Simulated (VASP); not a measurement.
# MgSe (Imm2) in VASP: further runs

Runs on MgSe. Level: PBE. Tasks: single point.

Everything below comes from runs of VASP 6.6.1. Logs are shortened: lines on timing, memory, paths and dates and some standing lists are left out, and cuts for length are marked.

### Step 1. Starting point

It takes space group Imm2 (No. 44, orthorhombic). The conventional cell has a = 3.854 Å, b = 5.451 Å, c = 3.854 Å, α = 90.00°, β = 90.00°, γ = 90.00°. Mg (site symmetry mm2) is surrounded by 6 Se at 2.70 to 2.75 Å. Se (site symmetry mm2) has 6 Mg at 2.70 to 2.75 Å as nearest neighbours.

### Step 2. Single point, PBE

Contents of INCAR:

```
SYSTEM = MgSe
ALGO     = Normal         ! electronic algorithm
EDIFF    = 1E-6           ! SCF threshold, eV
ENCUT    = 520            ! plane-wave cutoff, eV
GGA      = PE             ! functional
ISIF     = 2              ! what is computed and relaxed
ISMEAR   = 0              ! smearing method
LASPH    = .True.         ! aspherical terms in the spheres
LCHARG   = .True.         ! write CHGCAR
LELF     = .True.         ! ELF
LREAL    = .False.        ! projectors in reciprocal space
LVHAR    = .True.       
LWAVE    = .False.        ! write WAVECAR
NBANDS   = 11             ! bands
NELM     = 100            ! most SCF steps
PREC     = Accurate       ! precision mode
SIGMA    = 0.01           ! smearing width, eV
```

Contents of KPOINTS:

```
k-points
0
Gamma
  5 5 5
  0 0 0
```

Contents of POSCAR:

```
MgSe
1.0
    0.0000000000      2.7255000000      2.7255000000
    2.7255000000      0.0000000000      2.7255000000
    2.7255000000      2.7255000000      0.0000000000
Mg Se
1 1
Direct
    0.0000000000      0.0000000000      0.0000000000
    0.5000000000      0.5000000000      0.5100000000
```

Potentials or basis: VASP PAW PBE potentials, release 64 (Mg, Se).

Launch:

```
cat potpaw_PBE.64/Mg/POTCAR potpaw_PBE.64/Se/POTCAR > POTCAR
mpirun -np 1 vasp_std > vasp.out
```

OUTCAR:

```text
SYSTEM = MgSe
   EDIFF = 1E-6
   ENCUT = 520
   GGA = PE
   ISIF = 2
   ISMEAR = 0
   LASPH = .True.
   LREAL = .False.
   NELM = 100
   PREC = Accurate

 ion  position               nearest neighbor table
   1  0.000  0.000  0.000-   2 2.70   2 2.70   2 2.73   2 2.73   2 2.75   2 2.75
   2  0.500  0.500  0.510-   1 2.70   1 2.70   1 2.73   1 2.73   1 2.75   1 2.75

  LATTYP: Found a face centered cubic cell.
 ALAT       =     5.4510000000

  Lattice vectors:

 A1 = (   0.0000000000,   2.7255000000,   2.7255000000)
 A2 = (   2.7255000000,   0.0000000000,   2.7255000000)
 A3 = (   2.7255000000,   2.7255000000,   0.0000000000)

Analysis of symmetry for initial positions (statically):
=====================================================================
 Subroutine PRICEL returns:
 Original cell was already a primitive cell.

 Routine SETGRP: Setting up the symmetry group for a
 face centered cubic supercell.

 Subroutine GETGRP returns: Found  4 space group operations
 (whereof  4 operations were pure point group operations)
 out of a pool of 48 trial point group operations.

The static configuration has the point symmetry C_2v.

Analysis of symmetry for dynamics (positions and initial velocities):
=====================================================================
 Subroutine PRICEL returns:
 Original cell was already a primitive cell.

 Routine SETGRP: Setting up the symmetry group for a
 face centered cubic supercell.

 Subroutine GETGRP returns: Found  4 space group operations
 (whereof  4 operations were pure point group operations)
 out of a pool of 48 trial point group operations.

The dynamic configuration has the point symmetry C_2v.

 Subroutine INISYM returns: Found  4 space group operations
 (whereof  4 operations are pure point group operations),
 and found     1 'primitive' translations

----------------------------------------------------------------------------------------

                                     Primitive cell

  volume of cell :      40.4919

  direct lattice vectors                    reciprocal lattice vectors
     0.000000000  2.725500000  2.725500000    -0.183452578  0.183452578  0.183452578
     2.725500000  0.000000000  2.725500000     0.183452578 -0.183452578  0.183452578
     2.725500000  2.725500000  0.000000000     0.183452578  0.183452578 -0.183452578

  length of vectors
     3.854439064  3.854439064  3.854439064     0.317749185  0.317749185  0.317749185

  position of ions in fractional coordinates (direct lattice)
     0.000000000  0.000000000  0.000000000
[... 83 lines left out ...]
   NFREE  =      0    steps in history (QN), initial steepest desc. (CG)
   ISIF   =      2    stress and relaxation
   ISYM   =      2    0-nonsym 1-usesym 2-fastsym
   POTIM  = 0.5000    time-step for ionic-motion
   TEBEG  =    0.0;   TEEND  =   0.0 temperature during run
   PSTRESS=    0.0 pullay stress
   NELECT =       8.0000    total number of electrons
   NUPDOWN=      -1.0000    fix difference up-down
   EMIN   =  10.00;   EMAX   =-10.00  energy-range for DOS
   EFERMI =   0.00;   METHOD = LEGACY
   ISMEAR =     0;   SIGMA  =   0.01  broadening in eV -4-tet -1-fermi 0-gaus
   EFERMI_NEDOS =   21; number of points for ismear=-14 and -15
   IALGO  =     38    algorithm
   IMIX   =      4    mixing-type and parameters
     AMIX     =   0.40;   BMIX     =  1.00
     AMIX_MAG =   1.60;   BMIX_MAG =  1.00
  volume/ion in A,a.u.               =      20.25       136.63
  Fermi-wavevector in a.u.,A,eV,Ry     =   0.953488  1.801831 12.369596  0.909140
  Thomas-Fermi vector in A             =   2.082148
   LORBIT       =      0    0 simple, 1 ext, 2 COOP (PROOUT), +10 PAW based schemes
   GGA     = PE    functional components
   LHFCALC =     F    Hartree Fock is set to
   AEXX    =    0.0000 exact exchange contribution
   IVDW    =     0    specifies the selected vdW correction
   LEPSILON=     F    determine dielectric tensor
   LRPA    =     F    only Hartree local field effects (RPA)
 non-spin polarized calculation
 Gauss-broadening in eV      SIGMA  =   0.01
  energy-cutoff  :      520.00
  volume of cell :       40.49
 maximum number of plane-waves:      1103
 NGX is ok and might be reduce to    30
   NGX = 15   NGY = 15   NGZ = 15

 number of electron       8.0000000 magnetization

 Free energy of the ion-electron system (eV)
  ---------------------------------------------------
  ext. energy  EPLUGINS =         0.00000000
  ---------------------------------------------------
  free energy    TOTEN  =        -7.46342741 eV

  energy without entropy =       -7.46342741  energy(sigma->0) =       -7.46342741

 E-fermi :   3.3259     XC(G=0):  -9.4857

 val. band max:        3.2394958600   @ k =   0.0000   0.0000   0.0000
 cond. band min:       5.4421785919   @ k =   0.4000   0.4000   0.0000
 fundamental gap:      2.2026827319
 Fermi energy:         3.3258826852

 k-point     1 :       0.0000    0.0000    0.0000
  band No.  band energies     occupation
      1      -9.7043      2.00000
      2       3.2370      2.00000
      3       3.2395      2.00000
      4       3.2395      2.00000
      5       5.8319      0.00000
      6      10.6423      0.00000
      7      10.6431      0.00000
      8      10.6441      0.00000
      9      13.2039      0.00000
     10      13.2060      0.00000
     11      14.2094      0.00000
[... 309 lines left out ...]
 k-point    24 :      -0.4000    0.4000    0.2000
  band No.  band energies     occupation
      1      -8.3320      2.00000
      2      -0.6231      2.00000
      3       0.4369      2.00000
      4       1.3351      2.00000
      5       7.5751      0.00000
      6       9.8326      0.00000
      7       9.8976      0.00000
      8      12.6333      0.00000
      9      15.1954      0.00000
     10      15.5129      0.00000
     11      18.8046      0.00000

 [... further k-points ...]
[... 5 lines left out ...]
  --------------------------------------------------------------------------------------
  -------------------------------------------------------------------------------------
  Total        0.5276286      0.5276286      0.5088796     -0.0021240      0.0000000      0.0000000
  in kB       20.8771077     20.8771077     20.1352540     -0.0840438      0.0000000      0.0000000
  external PRESSURE =      20.6298231 kB  Pullay stress =       0.0000000 kB

 VOLUME and BASIS-vectors are now :
 -----------------------------------------------------------------------------
  energy-cutoff  :      520.00
  volume of cell :       40.49
      direct lattice vectors                 reciprocal lattice vectors
     0.000000000  2.725500000  2.725500000    -0.183452578  0.183452578  0.183452578
     2.725500000  0.000000000  2.725500000     0.183452578 -0.183452578  0.183452578
     2.725500000  2.725500000  0.000000000     0.183452578  0.183452578 -0.183452578

 POSITION                                       TOTAL-FORCE (eV/Angst)
 -----------------------------------------------------------------------------------
      0.00000      0.00000      0.00000         0.067316      0.067316      0.000000
      2.75275      2.75275      2.72550        -0.067316     -0.067316     -0.000000
 -----------------------------------------------------------------------------------
    total drift:                                0.000023      0.000023      0.000000

  FREE ENERGIE OF THE ION-ELECTRON SYSTEM (eV)
  ---------------------------------------------------
  free  energy   TOTEN  =        -7.4634274070 eV

  energy  without entropy=       -7.4634274070  energy(sigma->0) =       -7.46342741
```

stdout:

```text
POSCAR found type information on POSCAR MgSe
 POSCAR found :  2 types and       2 ions
 scaLAPACK will be used
 LDA part: xc-table for (Slater+PW92), standard interpolation
 POSCAR, INCAR and KPOINTS ok, starting setup
 FFT: planning ... GRIDC
 FFT: planning ... GRID_SOFT
 FFT: planning ... GRID
 WAVECAR not read
 entering main loop
```

It took 14 s on 1 thread of Intel Xeon Platinum 8259CL at 2.50GHz (Skylake/Cascade Lake), shared host; peak memory 0.17 GiB.

Results:

```
Free energy            : -7.4634 eV
Pressure               : 2.1 GPa
Largest force          : 0.095 eV/Å
Band gap on the k mesh : 2.20 eV, indirect (least direct gap 2.59 eV)
```

Forces on the atoms (eV/Å):
```
Mg   0.067  0.067  0.000
Se  -0.067 -0.067  0.000
```

Caveat: an odd mesh through Γ misses points on the zone boundary, where band edges often lie.

### Step 3. Single point, PBE

Contents of INCAR:

```
SYSTEM = MgSe
PREC = Accurate
ENCUT = 520
EDIFF = 1E-6
ISMEAR = 0
SIGMA = 0.01
LREAL = .False.
LASPH = .True.
NELM = 100
ALGO = Normal
ISIF = 2
LWAVE = .False.
LCHARG = .False.
GGA = PE
NBANDS = 11
```

Contents of KPOINTS:

```
regular mesh
0
Gamma
  5 5 5
  0 0 0
```

POSCAR, as its differences from that of step 2:

```diff
@@ -9,2 +9,2 @@
     0.0000000000      0.0000000000      0.0000000000
-    0.5000000000      0.5000000000      0.5100000000
+    0.5000000000      0.5000000000      0.5150000000
```

Potentials or basis: VASP PAW PBE potentials, release 64 (Mg, Se).

Launch:

```
cat potpaw_PBE.64/Mg/POTCAR potpaw_PBE.64/Se/POTCAR > POTCAR
mpirun -np 1 vasp_std > vasp.out
```

OUTCAR:

```text
SYSTEM = MgSe
   PREC = Accurate
   ENCUT = 520
   EDIFF = 1E-6
   ISMEAR = 0
   LREAL = .False.
   LASPH = .True.
   NELM = 100
   ISIF = 2
   GGA = PE

 ion  position               nearest neighbor table
   1  0.000  0.000  0.000-   2 2.68   2 2.68   2 2.73   2 2.73   2 2.77   2 2.77
   2  0.500  0.500  0.515-   1 2.68   1 2.68   1 2.73   1 2.73   1 2.77   1 2.77

  LATTYP: Found a face centered cubic cell.
 ALAT       =     5.4510000000

  Lattice vectors:

 A1 = (   0.0000000000,   2.7255000000,   2.7255000000)
 A2 = (   2.7255000000,   0.0000000000,   2.7255000000)
 A3 = (   2.7255000000,   2.7255000000,   0.0000000000)

Analysis of symmetry for initial positions (statically):
=====================================================================
 Subroutine PRICEL returns:
 Original cell was already a primitive cell.

 Routine SETGRP: Setting up the symmetry group for a
 face centered cubic supercell.

 Subroutine GETGRP returns: Found  4 space group operations
 (whereof  4 operations were pure point group operations)
 out of a pool of 48 trial point group operations.

The static configuration has the point symmetry C_2v.

Analysis of symmetry for dynamics (positions and initial velocities):
=====================================================================
 Subroutine PRICEL returns:
 Original cell was already a primitive cell.

 Routine SETGRP: Setting up the symmetry group for a
 face centered cubic supercell.

 Subroutine GETGRP returns: Found  4 space group operations
 (whereof  4 operations were pure point group operations)
 out of a pool of 48 trial point group operations.

The dynamic configuration has the point symmetry C_2v.

 Subroutine INISYM returns: Found  4 space group operations
 (whereof  4 operations are pure point group operations),
 and found     1 'primitive' translations

----------------------------------------------------------------------------------------

                                     Primitive cell
[... 114 lines left out ...]
  Thomas-Fermi vector in A             =   2.082148
   LORBIT       =      0    0 simple, 1 ext, 2 COOP (PROOUT), +10 PAW based schemes
   GGA     = PE    functional components
   LHFCALC =     F    Hartree Fock is set to
   AEXX    =    0.0000 exact exchange contribution
   IVDW    =     0    specifies the selected vdW correction
   LEPSILON=     F    determine dielectric tensor
   LRPA    =     F    only Hartree local field effects (RPA)
 non-spin polarized calculation
 Gauss-broadening in eV      SIGMA  =   0.01
  energy-cutoff  :      520.00
  volume of cell :       40.49
 maximum number of plane-waves:      1103
 NGX is ok and might be reduce to    30
   NGX = 15   NGY = 15   NGZ = 15

 number of electron       8.0000001 magnetization

 Free energy of the ion-electron system (eV)
  ---------------------------------------------------
  ext. energy  EPLUGINS =         0.00000000
  ---------------------------------------------------
  free energy    TOTEN  =        -7.46113251 eV

  energy without entropy =       -7.46113251  energy(sigma->0) =       -7.46113251

 E-fermi :   3.3224     XC(G=0):  -9.4853

 val. band max:        3.2394648531   @ k =   0.0000   0.0000   0.0000
 cond. band min:       5.4428391465   @ k =   0.4000   0.4000   0.0000
 fundamental gap:      2.2033742933
 Fermi energy:         3.3223569813

 k-point     1 :       0.0000    0.0000    0.0000
  band No.  band energies     occupation
      1      -9.7048      2.00000
      2       3.2339      2.00000
      3       3.2394      2.00000
      4       3.2395      2.00000
      5       5.8317      0.00000
      6      10.6407      0.00000
      7      10.6425      0.00000
      8      10.6448      0.00000
      9      13.2061      0.00000
     10      13.2107      0.00000
     11      14.2066      0.00000
[... 309 lines left out ...]
 k-point    24 :      -0.4000    0.4000    0.2000
  band No.  band energies     occupation
      1      -8.3328      2.00000
      2      -0.6230      2.00000
      3       0.4364      2.00000
      4       1.3349      2.00000
      5       7.5735      0.00000
      6       9.8289      0.00000
      7       9.9025      0.00000
      8      12.6345      0.00000
      9      15.1948      0.00000
     10      15.5160      0.00000
     11      18.7817      0.00000

 [... further k-points ...]
[... 5 lines left out ...]
  --------------------------------------------------------------------------------------
  -------------------------------------------------------------------------------------
  Total        0.5471218      0.5471218      0.5049313     -0.0048704      0.0000000      0.0000000
  in kB       21.6484131     21.6484131     19.9790282     -0.1927119      0.0000000      0.0000000
  external PRESSURE =      21.0919515 kB  Pullay stress =       0.0000000 kB

 VOLUME and BASIS-vectors are now :
 -----------------------------------------------------------------------------
  energy-cutoff  :      520.00
  volume of cell :       40.49
      direct lattice vectors                 reciprocal lattice vectors
     0.000000000  2.725500000  2.725500000    -0.183452578  0.183452578  0.183452578
     2.725500000  0.000000000  2.725500000     0.183452578 -0.183452578  0.183452578
     2.725500000  2.725500000  0.000000000     0.183452578  0.183452578 -0.183452578

 POSITION                                       TOTAL-FORCE (eV/Angst)
 -----------------------------------------------------------------------------------
      0.00000      0.00000      0.00000         0.101270      0.101270     -0.000000
      2.76638      2.76638      2.72550        -0.101270     -0.101270      0.000000
 -----------------------------------------------------------------------------------
    total drift:                                0.000025      0.000025      0.000000

  FREE ENERGIE OF THE ION-ELECTRON SYSTEM (eV)
  ---------------------------------------------------
  free  energy   TOTEN  =        -7.4611325077 eV

  energy  without entropy=       -7.4611325077  energy(sigma->0) =       -7.46113251
```

Wall time 13 s (1 thread of Intel Xeon Platinum 8259CL at 2.50GHz (Skylake/Cascade Lake), shared host); peak memory 0.17 GiB.

What came out:

* Free energy: -7.4611 eV
* Pressure: 2.1 GPa
* Largest force: 0.143 eV/Å
* Band gap on the k mesh: 2.20 eV, indirect (least direct gap 2.59 eV)

Forces on the atoms (eV/Å):
```
Mg   0.101  0.101  0.000
Se  -0.101 -0.101  0.000
```

Stress tensor (GPa, compression positive):
```
 2.16 -0.02  0.00
-0.02  2.16  0.00
 0.00  0.00  2.00
```

Caveat: an odd mesh through Γ misses points on the zone boundary, where band edges often lie.
